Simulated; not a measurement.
KCaCl3: field gradients at two levels of theory

Cell: a computed structure from the Materials Project (it need not be an observed phase), atoms as given.

Space group Pnma (No. 62); a = 7.5917, b = 10.4579, c = 7.2090 Å.

```
site  Wyckoff  site symmetry       x       y       z
   K       4c            .m.  0.4297  0.2500  0.0241
  Ca       4a             -1  0.0000  0.0000  0.0000
 Cl9       8d              1  0.1996  0.0537  0.3056
Cl17       4c            .m.  0.5302  0.2500  0.6030
```

One atom of each set is listed.

First run. Computed with an electronic-structure code: DFT, PBE, plane waves and PAW, scalar-relativistic, 420 eV cutoff, Γ-centred 4×3×4 k-points, Fermi–Dirac smearing 0.02 eV.

| site | V_zz (10²¹ V/m²) | η |
| --- | --- | --- |
| K | -0.71 | 0.39 |
| Ca | -0.20 | 0.67 |
| Cl9 | 4.04 | 0.11 |
| Cl17 | 4.12 | 0.39 |

Second run. The same atoms and settings, except that the functional is r2SCAN and the cutoff is 500 eV.

(1) What does the second run give?

Answers

(1) 

```tsv
site	V_zz	η	change of V_zz
K	-0.76	0.43	-0.05
Ca	-0.19	0.69	+0.01
Cl9	3.52	0.17	-0.52
Cl17	3.62	0.37	-0.50
```

The largest change of V_zz is on Cl9, from 4.04 to 3.52. In per cent, |V_zz| changes by +8 on K, -13 to -12 on Cl (all sites that start above 0.5).

Of two timed runs behind this (inputs of 20 atoms), the shorter took 96 s of wall time and the longer 3.1 min, on one thread of Arm Neoverse V2. Launch command: `dft run input.yaml --threads 1 --pin off --max-ram 2560MiB --backend cpu --events-out ev --progress --plain --runs-dir out`. The hosts were shared, and the program was a development build.
